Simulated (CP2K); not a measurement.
Write the native input for CP2K 2026.2 that does the following.

* Task: band structure
* Functional: PBEsol
* Potentials or basis: POTENTIAL_UZH Te GTH-PBE-q6, Mg GTH-PBE-q10; TZVP-MOLOPT-PBE-GTH basis
* Density cutoff: 19048 eV
* k mesh: 8 × 8 × 8
* Occupations: fermi-dirac, width 0.01 eV
* Spin: no spin polarisation
* SCF solver: diagonalisation with k points
* Quickstep method: GPW
* EPS_DEFAULT: 1.0E-10
* EPS_SCF: 1.0E-6
* MAX_SCF: 100
* SCF_GUESS: ATOMIC
* k points reduced by the point group: yes
* Mesh centred on Gamma: yes
* CHOLESKY: OFF
* EPS_EIGVAL: 1.0E-7
* MIXING METHOD: BROYDEN_MIXING
* MIXING ALPHA: 0.4
* NBUFFER: 8
* NGRIDS: 5
* Basis sets: Te TZVP-MOLOPT-PBE-GTH-q6, Mg TZVP-MOLOPT-PBE-GTH-q10
* Potentials: Te GTH-PBE-q6 of POTENTIAL_UZH, Mg GTH-PBE-q10 of POTENTIAL_UZH
* ADDED_MOS: [10]
* Points a segment of the path (NPOINTS): 10
* Bands added on the path: 2
* REL_CUTOFF (Ry): 60 Ry
* MIXING BETA (1/bohr): 1.5 1/bohr
* CUTOFF of the grids: 1400 Ry

The system is MgTe.

```
CELL_PARAMETERS angstrom
4.20360 0.00000 0.00000
2.10180 3.64043 0.00000
2.10180 1.21348 3.43223
ATOMIC_POSITIONS crystal
Te 0.50000 0.50000 0.50000
Mg 0.00000 0.00000 0.00000
```

The cell comes from a database or a generator and needn't be the stable form of this composition.

These files were run (other wordings do the same):

mgte_bands.inp

```
&GLOBAL
  PROJECT mgte_bands
  RUN_TYPE ENERGY_FORCE
  PRINT_LEVEL LOW
&END GLOBAL
&FORCE_EVAL
  METHOD QS
  STRESS_TENSOR ANALYTICAL
  &DFT
    BASIS_SET_FILE_NAME BASIS_MOLOPT_UZH
    POTENTIAL_FILE_NAME POTENTIAL_UZH
    &MGRID
      CUTOFF 1400
      REL_CUTOFF 60
      NGRIDS 5
    &END MGRID
    &QS
      METHOD GPW
      EPS_DEFAULT 1.0E-10
    &END QS
    &KPOINTS
      SCHEME MONKHORST-PACK 8 8 8
      GAMMA_CENTERED T
      SYMMETRY T
      SYMMETRY_BACKEND SPGLIB
    &END KPOINTS
    &SCF
      SCF_GUESS ATOMIC
      EPS_SCF 1.0E-6
      MAX_SCF 100
      ADDED_MOS 10
      CHOLESKY OFF
      EPS_EIGVAL 1.0E-7
      &DIAGONALIZATION ON
        ALGORITHM STANDARD
      &END DIAGONALIZATION
      &MIXING ON
        METHOD BROYDEN_MIXING
        ALPHA 0.4
        BETA 1.5
        NBUFFER 8
      &END MIXING
      &SMEAR ON
        METHOD FERMI_DIRAC
        ELECTRONIC_TEMPERATURE 116.05
      &END SMEAR
    &END SCF
    &XC
      &XC_FUNCTIONAL
        &GGA_X_PBE_SOL
        &END GGA_X_PBE_SOL
        &GGA_C_PBE_SOL
        &END GGA_C_PBE_SOL
      &END XC_FUNCTIONAL
    &END XC
    &PRINT
      &KPOINTS ON
      &END KPOINTS
      &MULLIKEN ON
      &END MULLIKEN
      &MO ON
        ENERGIES T
        OCCUPATION_NUMBERS T
        &EACH
          QS_SCF 0
        &END EACH
        ADD_LAST NUMERIC
      &END MO
      &BAND_STRUCTURE
        FILE_NAME bands.bs
        ADDED_MOS 2
        &KPOINT_SET
          UNITS B_VECTOR
          NPOINTS 10
          SPECIAL_POINT GAMMA 0.00000000 0.00000000 0.00000000
          SPECIAL_POINT X 0.50000000 0.00000000 0.50000000
          SPECIAL_POINT W 0.50000000 0.25000000 0.75000000
          SPECIAL_POINT K 0.37500000 0.37500000 0.75000000
          SPECIAL_POINT GAMMA 0.00000000 0.00000000 0.00000000
          SPECIAL_POINT L 0.50000000 0.50000000 0.50000000
          SPECIAL_POINT U 0.62500000 0.25000000 0.62500000
          SPECIAL_POINT W 0.50000000 0.25000000 0.75000000
          SPECIAL_POINT L 0.50000000 0.50000000 0.50000000
          SPECIAL_POINT K 0.37500000 0.37500000 0.75000000
        &END KPOINT_SET
        &KPOINT_SET
          UNITS B_VECTOR
          NPOINTS 10
          SPECIAL_POINT U 0.62500000 0.25000000 0.62500000
          SPECIAL_POINT X 0.50000000 0.00000000 0.50000000
        &END KPOINT_SET
      &END BAND_STRUCTURE
    &END PRINT
  &END DFT
  &SUBSYS
    &CELL
      A 4.2036016329 0.0000000000 0.0000000000
      B 2.1018008164 3.6404258014 0.0000000000
      C 2.1018008164 1.2134752671 3.4322263608
      PERIODIC XYZ
    &END CELL
    &COORD
      Te  4.2036016328 2.4269505342 1.7161131804
      Mg  0.0000000000 0.0000000000 0.0000000000
    &END COORD
    &KIND Te
      BASIS_SET TZVP-MOLOPT-PBE-GTH-q6
      POTENTIAL GTH-PBE-q6
    &END KIND
    &KIND Mg
      BASIS_SET TZVP-MOLOPT-PBE-GTH-q10
      POTENTIAL GTH-PBE-q10
    &END KIND
    &PRINT
      &ATOMIC_COORDINATES ON
      &END ATOMIC_COORDINATES
      &CELL ON
      &END CELL
      &SYMMETRY ON
      &END SYMMETRY
    &END PRINT
  &END SUBSYS
  &PRINT
    &FORCES ON
    &END FORCES
    &STRESS_TENSOR ON
    &END STRESS_TENSOR
  &END PRINT
&END FORCE_EVAL
```

Potentials or basis: POTENTIAL_UZH Te GTH-PBE-q6, Mg GTH-PBE-q10; TZVP-MOLOPT-PBE-GTH basis.

Run with:

```bash
$ OMP_NUM_THREADS=1 cp2k.psmp -i mgte_bands.inp -o mgte_bands.out
```

It gave:

The pressure is 0.9 GPa, the band gap on the k mesh is 0.24 eV, indirect (least direct gap 1.99 eV) and the band gap along the path is 0.23 eV, indirect (least direct gap 1.99 eV). The mulliken charges are Te -0.89; Mg +0.89 e.

Caveat: Mulliken charges move with the basis; the potentials were made for another functional, which shifts forces and pressure; spin-orbit coupling is left out, which moves the levels of the heavy elements; the basis of atomic orbitals isn't converged, which shifts pressures, moduli and gaps.

Wall time 40 s on 1 thread of AMD EPYC 7R43 64-Core Processor (Zen 3) (shared host), peak memory 0.76 GiB.
